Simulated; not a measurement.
## TiRu: elastic constants with revPBE+D3(BJ)

Crystal: TiRu.

```
CELL_PARAMETERS angstrom
3.06700 0.00000 0.00000
0.00000 3.06700 0.00000
0.00000 0.00000 3.06700
ATOMIC_POSITIONS crystal
Ru 0.00000 0.00000 0.00000
Ti 0.50000 0.50000 0.50000
```

```
Program             : unnamed code
Task                : elastic constants
Functional          : revPBE
Dispersion          : D3(BJ)
Potentials or basis : all-electron LAPW, scalar-relativistic
Cutoff              : 288 eV (chosen from the basis error)
Basis error allowed : 0.001 eV/atom
k mesh              : 7 × 7 × 7
Occupations         : methfessel-paxton, width 0.1 eV
Spin                : no spin polarisation
```

```
Pressure                        : -7.7 GPa
Band gap on the k mesh          : none (metal or under the smearing width)
Elastic constants C11, C12, C44 : 411, 108, 97 GPa
Voigt bulk modulus              : 209 GPa
```

Levels at points of the mesh, in eV from the Fermi level:
| k point | band 18 | band 19 | band 20 | band 21 | band 22 | band 23 | band 24 | band 25 | band 26 | band 27 |
| --- | --- | --- | --- | --- | --- | --- | --- | --- | --- | --- |
| (0.00, 0.00, 0.00) | -4.91 | -4.91 | -1.47 | -1.47 | -1.47 | 1.54 | 1.54 | 3.23 | 3.23 | 3.23 |

Elastic tensor in Voigt notation (GPa, in the Cartesian axes of the cell as first typed):
```
411 108 108   0   0   0
108 411 108   0   0   0
108 108 411   0   0   0
  0   0   0  97   0   0
  0   0   0   0  97   0
  0   0   0   0   0  97
```

Wall time 63 s on 1 thread of Intel(R) Xeon(R) Processor @ 2.70GHz (shared host), peak memory 0.43 GiB.

Caveat: the k mesh is thin for a metal, which can move the energy by tens of meV per atom; a metal's response needs a denser mesh; the cell is more than 3 GPa from zero pressure, which shifts response properties; elastic constants of metals need much finer meshes, so these are rough; pairwise dispersion overbinds metals, which lowers pressure and volume.
